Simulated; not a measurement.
## Where the states of NaHg₂ lie

```cif
data_structure
_symmetry_space_group_name_H-M 'P6/mmm'
_symmetry_Int_Tables_number 191
_cell_length_a 5.0290
_cell_length_b 5.0290
_cell_length_c 3.2304
_cell_angle_alpha 90.000
_cell_angle_beta 90.000
_cell_angle_gamma 120.000
_cell_volume 70.75
loop_
_atom_site_label
_atom_site_type_symbol
_atom_site_symmetry_multiplicity
_atom_site_Wyckoff_symbol
_atom_site_fract_x
_atom_site_fract_y
_atom_site_fract_z
_atom_site_occupancy
Na1 Na 1 a 0.00000 0.00000 0.00000 1
Hg1 Hg 2 d 0.33333 0.66667 0.50000 1
```

The runs use the primitive cell with vectors (5.029, 0.000, 0.000), (-2.514, 4.355, 0.000), (0.000, 0.000, 3.230) Å, to which the k mesh refers.

It takes space group P6/mmm (No. 191, hexagonal). Conventional cell: a = 5.029 Å, b = 5.029 Å, c = 3.230 Å, α = 90.00°, β = 90.00°, γ = 120.00°. Na (site symmetry 6/mmm) has 2 Na at 3.23 Å and 12 Hg at 3.32 Å as nearest neighbours. Hg (site symmetry -6m2) has 5 Hg at 2.90 to 3.23 Å and 6 Na at 3.32 Å as nearest neighbours.

The cell is COD entry 2310236, as deposited and not checked against the literature; nothing was relaxed.

Spin–orbit coupling is left out, though it moves levels of the heavy atoms by tenths of an eV or more.

The calculation used an electronic-structure code, DFT, PBE, all-electron LAPW, scalar-relativistic.

Sampling and basis: a Γ-centred 8×8×10 k mesh, Fermi–Dirac smearing of 0.05 eV, basis error target 1 meV/atom, no spin polarisation.

States per eV and cell, averaged over 0.6 eV, from -5.8 to 3.6 eV, with energies (bin centres) from the Fermi level; empty bins are left out. 

```tsv
E (eV)	total
-5.6	0.83
-5.0	0.60
-4.4	0.85
-3.8	0.84
-3.2	0.66
-2.6	0.50
-2.0	0.65
-1.4	0.76
-0.8	0.81
-0.2	1.08
0.4	0.91
1.0	0.78
1.6	1.04
2.2	1.46
2.8	1.03
3.4	1.06
```

The run behind this (3 atoms in its input) took 1.8 min (wall time) on one thread (processor not recorded). The command was `dft run input.yaml --threads 1 --pin off --max-ram 3072MiB --backend cpu --events-out ev --progress --plain --runs-dir out`. The program was a development build.
